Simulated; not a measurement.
## Calculated ¹⁷O NMR of the central transition for Li2CO3

Cell: an entry of the Crystallography Open Database (COD), ions relaxed with PBE at fixed cell.

```cif
data_Li2CO3
_symmetry_space_group_name_H-M 'C2/c'
_symmetry_Int_Tables_number 15
_cell_length_a 8.3526
_cell_length_b 4.9735
_cell_length_c 6.1894
_cell_angle_alpha 90.000
_cell_angle_beta 114.677
_cell_angle_gamma 90.000
loop_
_atom_site_label
_atom_site_type_symbol
_atom_site_symmetry_multiplicity
_atom_site_Wyckoff_symbol
_atom_site_fract_x
_atom_site_fract_y
_atom_site_fract_z
Li Li 8 f 0.6976 0.9475 0.8362
C C 4 e 0.5000 0.5667 0.2500
O7 O 4 e 0.5000 0.8240 0.2500
O9 O 8 f 0.1474 0.9355 0.3126
```

One atom of each set is listed; the run and its k-mesh use a cell of 12 atoms with edges of 4.86, 4.86, 6.19 Å.

The numbers come from a DFT calculation (PBE, plane waves and PAW, scalar-relativistic, 420 eV cutoff, Γ-centred 6×6×4 k-points, Fermi–Dirac smearing 0.02 eV).

¹⁷O has I = 5/2 and Q = -25.58 mb (Pyykkö 2018); at 11.7 T its Larmor frequency is ν₀ = 67.6 MHz. Only the quadrupole interaction is simulated: positions count from each site's isotropic chemical shift, and shift anisotropy, dipolar and J coupling are left out.

**Question.** What does the ¹⁷O spectrum (static powder) show for each site?

**Answer.** 

```json
{"site": "O7", "first shell": "1 C at 1.28 Å, 2 Li at 1.89 Å; also 2 Li at 3.10 Å", "C_Q (MHz)": "7.38", "η": "0.97", "P_Q (MHz)": "8.47", "δ_QIS (ppm)": "-94.2", "breadth (kHz)": "47.7"}
{"site": "O9", "first shell": "1 C at 1.30 Å, 3 Li at 1.94–2.01 Å; also 2 Li at 3.09–3.25 Å", "C_Q (MHz)": "-7.74", "η": "0.88", "P_Q (MHz)": "8.69", "δ_QIS (ppm)": "-99.2", "breadth (kHz)": "50.1"}
```

δ_QIS = −(ν_Q²/30ν₀²)[I(I+1) − 3/4](1 + η²/3) × 10⁶ ppm with ν_Q = 3|C_Q|/[2I(2I−1)]; it falls as 1/B₀² in ppm, and the breadth as 1/B₀ in kHz.

The run behind this (12 atoms in its input) took 40 s (wall time) on one thread of Arm Neoverse V1. Launch command: `dft run input.yaml --threads 1 --pin off --max-ram 2560MiB --backend cpu --events-out ev --progress --plain --runs-dir out`. The host was shared, so the time is rough. The program was a development build.
